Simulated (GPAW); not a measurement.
# TiSe2 (P-3m1) in GPAW: further runs, part 2 of 2

GPAW 26.7.0.

## 3. Band structure, PBEsol, spin-orbit coupling, no magnetisation

The COD entry that gives the cell may itself be a prediction, so a difference from it is no test against experiment.

File run.py:

```python
import numpy as np
from ase import Atoms
from ase.dft.bandgap import bandgap
from ase.io import write
from ase.units import GPa
from gpaw import GPAW, PW, setup_paths
from gpaw.spinorbit import soc_eigenstates

setup_paths.insert(0, '.')

atoms = Atoms(['Se', 'Se', 'Ti'],
              cell=[[3.536, 0.0, 0.0],
                    [-1.768, 3.0622658278, 0.0],
                    [0.0, 0.0, 6.004]],
              scaled_positions=[[0.6666666667, 0.3333333333, 0.7448],
                                [0.3333333333, 0.6666666667, 0.2552],
                                [0.0, 0.0, 0.0]],
              pbc=True)

calc = GPAW(mode=PW(600),
            xc='PBEsol',
            kpts={'size': (9, 9, 5), 'gamma': True},
            occupations={'name': 'fermi-dirac', 'width': 0.05},
            nbands=24,
            convergence={'density': 1e-05, 'energy': 1e-05},
            maxiter=150,
            txt='gpaw.txt')
atoms.calc = calc
energy = atoms.get_potential_energy()
forces = atoms.get_forces()
stress = atoms.get_stress()
calc.write('gs.gpw')
write('result.traj', atoms)
print(f'Energy: {energy:.6f} eV')
print('Forces (eV/A):')
print(forces.round(4))
print('Stress (GPa):', (stress / GPa).round(3))
print('Fermi level:', round(calc.get_fermi_level(), 4), 'eV')
print(f'Gap: {bandgap(calc)[0]:.4f} eV, direct: {bandgap(calc, direct=True)[0]:.4f} eV')

path = atoms.cell.bandpath('GMKGALHA,LM,KH', npoints=80, eps=1e-4)
bs_calc = calc.fixed_density(kpts=path, symmetry='off', nbands=38,
                             convergence={'bands': 'CBM+6.0', 'eigenstates': 1e-6}, txt='bands.txt')
bs = bs_calc.band_structure()
bs.write('bs.json')
print(f'Gap on the path: {bandgap(bs_calc)[0]:.4f} eV')

soc = soc_eigenstates(bs_calc, theta=90, phi=0)
np.savetxt('soc_bands.dat', soc.eigenvalues(), fmt='%.4f')
mesh = soc_eigenstates('gs.gpw', theta=90, phi=0)
np.savetxt('soc_mesh.dat', mesh.eigenvalues(), fmt='%.4f')
print('Fermi level with spin-orbit coupling:', round(mesh.fermi_level, 4), 'eV')
```

Potentials or basis: PAW data sets generated in the run's folder for this functional, pw.

The run is started by

```sh
$ gpaw-setup -f PBEsol Se Ti
$ OMP_NUM_THREADS=1 python run.py
```

gpaw.txt:

```text
__  _  _
 | _ |_)|_||  |
 |__||  | ||/\| - 26.7.0

Input parameters:
  mode=PW(ecut=600.0),
  convergence={'density': 1e-05, 'energy': 1e-05},
  kpts=MonkhorstPack(size=(9, 9, 5), gamma=True),
  maxiter=150,
  nbands=24,
  occupations=Occupations(name='fermi-dirac', width=0.05),
  xc=XC(name='PBEsol')

Diagonalizing LCAO Hamiltonian
Converting LCAO to pw mode

            Se

         Se

       Ti

Atoms  # Å, Bohr magnetons
|   | symbol |         x |        y |        z |    initial magnetic moments |
|---|--------|-----------|----------|----------|-----------------------------|
| 0 |     Se |  1.768000 | 1.020755 | 4.471779 | ( 0.0000,  0.0000,  0.0000) |
| 1 |     Se | -0.000000 | 2.041511 | 1.532221 | ( 0.0000,  0.0000,  0.0000) |
| 2 |     Ti |  0.000000 | 0.000000 | 0.000000 | ( 0.0000,  0.0000,  0.0000) |

Unit cell  # Å
| periodic |         x |        y |        z |  lengths |     angles |
|----------|-----------|----------|----------|----------|------------|
|      yes |  3.536000 | 0.000000 | 0.000000 | 3.536000 |  90.000000 |
|      yes | -1.768000 | 3.062266 | 0.000000 | 3.536000 |  90.000000 |
|      yes |  0.000000 | 0.000000 | 6.004000 | 6.004000 | 120.000000 |

Number of symmetries: 12
Symmetry operations  # r_c * U_cc + t_c -> r_c
|    | kind |            matrix            |
|----|------|------------------------------|
|  0 |  σ   |  1, 1, 0,  0,-1, 0,  0, 0, 1 |
|  1 |  S6  |  1, 1, 0, -1, 0, 0,  0, 0,-1 |
|  2 |  E   |  1, 0, 0,  0, 1, 0,  0, 0, 1 |
|  3 |  C2  |  1, 0, 0, -1,-1, 0,  0, 0,-1 |
|  4 |  C2  |  0, 1, 0,  1, 0, 0,  0, 0,-1 |
|  5 |  C3  |  0, 1, 0, -1,-1, 0,  0, 0, 1 |
|  6 |  S6  |  0,-1, 0,  1, 1, 0,  0, 0,-1 |
|  7 |  σ   |  0,-1, 0, -1, 0, 0,  0, 0, 1 |
|  8 |  σ   | -1, 0, 0,  1, 1, 0,  0, 0, 1 |
|  9 |  i   | -1, 0, 0,  0,-1, 0,  0, 0,-1 |
| 10 |  C3  | -1,-1, 0,  1, 0, 0,  0, 0, 1 |
| 11 |  C2  | -1,-1, 0,  0, 1, 0,  0, 0,-1 |

BZ-sampling:
  Number of BZ points: 405
  Number of IBZ points: 50

  Monkhorst-Pack size: [9, 9, 5]
  Monkhorst-Pack shift: [0, 0, 0]

K-points  # in reciprocal-cell coordinates
|     |                                coordinates |     weight |
|-----|--------------------------------------------|------------|
|   0 | (  0.00000000,   0.00000000,   0.00000000) | 0.00246914 |
|   1 | (  0.00000000,   0.00000000,   0.20000000) | 0.00493827 |
|   2 | (  0.00000000,   0.00000000,   0.40000000) | 0.00493827 |
|   3 | (  0.11111111,   0.00000000,  -0.40000000) | 0.01481481 |
|   4 | (  0.11111111,   0.00000000,  -0.20000000) | 0.01481481 |
|   5 | (  0.11111111,   0.00000000,   0.00000000) | 0.01481481 |
|   6 | (  0.11111111,   0.00000000,   0.20000000) | 0.01481481 |
|   7 | (  0.11111111,   0.00000000,   0.40000000) | 0.01481481 |
|   8 | (  0.22222222,  -0.11111111,   0.00000000) | 0.01481481 |
|   9 | (  0.22222222,  -0.11111111,   0.20000000) | 0.02962963 |
| ... |                                            |            |
|  49 | (  0.44444444,   0.44444444,   0.40000000) | 0.02962963 |

Plane wave coefficients: 2193
Cutoff: 600.0 eV

Spin-components: 1 (collinear spins)
Bands:           24
Projectors:      16
Spin-degeneracy: 2
Datatype:        complex128

Parallelization:
  kpt:    1
  domain: 1
  band:   1

Density:
  Valence electrons: 24.0
  Components: 1
  Grid points: [20 20 35]
  Charge: 0.0  # |e|

Potential:
  Grid points: [20 20 35]

species:
  Se:
    name:    Selenium
    Z:       34.0
    valence: 6
    core:    28
    charge:  0.0  # [|e|]
    compensation charges:
      type: gauss
      rc: 0.27  # [Å]
      lmax: 2
    cutoffs:
      filter: 1.77  # [Å]
      core: 2.67  # [Å]
    projectors
    | kind |    occ | energy [eV] | rcut [Å] |
    |------|--------|-------------|----------|
    |   4s |  2.000 |     -17.281 |    0.847 |
    |   4p |  4.000 |      -6.511 |    1.005 |
    |    s |        |       9.930 |    0.847 |
    |    p |        |      20.700 |    1.005 |
    |    d |        |       0.000 |    0.847 |

    Using partial waves for Se as LCAO basis

  Ti:
    name:    Titanium
    Z:       22.0
    valence: 12
    core:    10
    charge:  0.0  # [|e|]
    compensation charges:
      type: gauss
      rc: 0.38  # [Å]
      lmax: 2
    cutoffs:
      filter: 2.23  # [Å]
      core: 1.02  # [Å]
    projectors
    | kind |    occ | energy [eV] | rcut [Å] |
    |------|--------|-------------|----------|
    |   3s |  2.000 |     -62.441 |    1.270 |
    |   4s |  2.000 |      -4.477 |    1.270 |
    |   3p |  6.000 |     -38.776 |    1.058 |
    |   4p |  0.000 |      -1.449 |    1.058 |
    |   3d |  2.000 |      -4.275 |    1.058 |
    |    d |        |      22.937 |    1.058 |

    Using partial waves for Ti as LCAO basis

Reference energy: -155314.410858  # eV

eigensolver:
  PPCG
  Converge bands: occupied
  niter=2

density mixing:
  MSR1-Mixer
  Pratt-step length: 0.05
  Maximum mixing coefficient: 0.75
  Old densities: 10
  SVD Regularization: 0.005
  Good broyden scale: 1.0
  Trust region scale: 1.0
  Backstep threshold: 4.0
  History deletion threshold: 6.0
  Fourier metric: weight=20.0, sigma=0.015

occupation numbers:
  Fermi-Dirac:
    width: 0.0500  # eV

poisson solver:
  ecut: 4800.0  # eV

xc functional:
  name: PBEsol with 2 nearest neighbor stencil

convergence criteria:
- Maximum integral of absolute [dens]ity change: 1e-05 electrons / valence electron
- Maximum [total energy] change in last 3 cyles: 1e-05 eV / valence electron
- Maximum integral of absolute [eigenst]ate change: 4e-08 eV^2 / valence electron
maximum number of iterations: 150

SCF iterations
|iter     | |      energy | eigst |  dens |
|---------|-|-------------|-------|-------|
|iter:   1| |  -18.659125 | -0.09 |       |
|iter:   2| |  -18.535010 | -2.43 | -1.16 |
|iter:   3| |  -18.283123 | -2.03 | -1.22 |
|iter:   4| |  -18.261405 | -2.69 | -1.52 |
|iter:   5| |  -18.267610 | -3.38 | -1.86 |
|iter:   6| |  -18.261021 | -3.86 | -2.03 |
|iter:   7| |  -18.261021 | -5.61 | -3.09 |
|iter:   8| |  -18.261024c| -6.08 | -3.51 |
|iter:   9| |  -18.261024c| -7.56c| -4.36 |
|iter:  10| |  -18.261024c| -8.05c| -5.04c|

Converged in 10 steps
Energy contributions relative to reference atoms: (reference = -155314.410858)

Energy contributions:
  Kinetic:          20.714883
  Coulomb:         -22.317022
  Zero:              0.024389
  External:          0.000000
  Xc:              -16.680104
  Entropy:          -0.006340
  Spinorbit:         0.000000
  ----------------------------
  Free energy:     -18.264194
  Extrapolated:    -18.261024

dipole moment: (-5.656066, -9.796593, -19.207590)  # |e|*Ang

Fermi level: 6.202
Eigenvalues  # (at kpt = [0.000, 0.000, 0.000])
| band index |      eig [eV] | occ [0-2] |
|------------|---------------|-----------|
|          0 |       -51.129 |     2.000 |
|          1 |       -27.471 |     2.000 |
|          2 |       -27.461 |     2.000 |
|          3 |       -27.461 |     2.000 |
|          4 |        -7.745 |     2.000 |
|          5 |        -6.304 |     2.000 |
[... 9 lines left out ...]
|         15 |         9.565 |     0.000 |
|         16 |         9.565 |     0.000 |
|        ... |               |           |
|         23 |        18.541 |     0.000 |

No gap
No difference between direct/indirect transitions

Forces  # eV/Ang
|        x |        y |        z |
|----------|----------|----------|
|  0.00000 |  0.00000 |  0.06116 |  # Se   0
| -0.00000 | -0.00000 | -0.06116 |  # Se   1
| -0.00000 |  0.00000 |  0.00000 |  # Ti   2

Stress tensor  # eV/Ang^3
|         x |         y |         z |
|-----------|-----------|-----------|
|  0.017304 |  0.000000 |  0.000000 |
| -0.000000 |  0.017304 | -0.000000 |
|  0.000000 | -0.000000 |  0.008746 |

# Writing to gs.gpw (mode='')
```

What came out:

```yaml
Free_energy: -18.2642 eV
Pressure: -2.3 GPa
Largest_force: 0.061 eV/Å
Band_gap_along_the_path: none (metal or under the smearing width)
```

Forces on the atoms (eV/Å):
```
Se   0.000  0.000  0.061
Se   0.000  0.000 -0.061
Ti   0.000  0.000  0.000
```

Stress tensor (GPa, compression positive):
```
-2.77  0.00  0.00
 0.00 -2.77  0.00
 0.00  0.00 -1.40
```

Levels at the corners of the path, in eV from the Fermi level:
| point | band 21 | band 22 | band 23 | band 24 | band 25 | band 26 | band 27 | band 28 |
| --- | --- | --- | --- | --- | --- | --- | --- | --- |
| Γ | 0.46 | 0.46 | 0.47 | 0.47 | 0.52 | 0.52 | 0.65 | 0.65 |
| M | -2.25 | -2.25 | -1.36 | -1.36 | 0.10 | 0.10 | 1.37 | 1.37 |
| K | -2.55 | -2.55 | -2.33 | -2.33 | 1.10 | 1.10 | 1.62 | 1.62 |
| Γ | 0.46 | 0.46 | 0.47 | 0.47 | 0.52 | 0.52 | 0.65 | 0.65 |
| A | 0.12 | 0.12 | 0.45 | 0.45 | 0.45 | 0.45 | 0.45 | 0.45 |
| L | -1.26 | -1.26 | -0.90 | -0.90 | -0.17 | -0.17 | 1.37 | 1.37 |
| H | -2.06 | -2.06 | -2.02 | -2.02 | 1.11 | 1.11 | 1.24 | 1.24 |
| A | 0.12 | 0.12 | 0.45 | 0.45 | 0.45 | 0.45 | 0.45 | 0.45 |
| L | -1.26 | -1.26 | -0.90 | -0.90 | -0.17 | -0.17 | 1.37 | 1.37 |
| M | -2.25 | -2.25 | -1.36 | -1.36 | 0.10 | 0.10 | 1.37 | 1.37 |
| K | -2.55 | -2.55 | -2.33 | -2.33 | 1.10 | 1.10 | 1.62 | 1.62 |
| H | -2.06 | -2.06 | -2.02 | -2.02 | 1.11 | 1.11 | 1.24 | 1.24 |

Caveat: spin-orbit coupling was added after a scalar SCF, so levels and gaps hold it while energy, forces, pressure and moments don't; this program's spin-orbit splittings come out too wide for heavy elements; this functional lacks dispersion, which binds the layers, so the pressure and a relaxed spacing across them are unreliable.
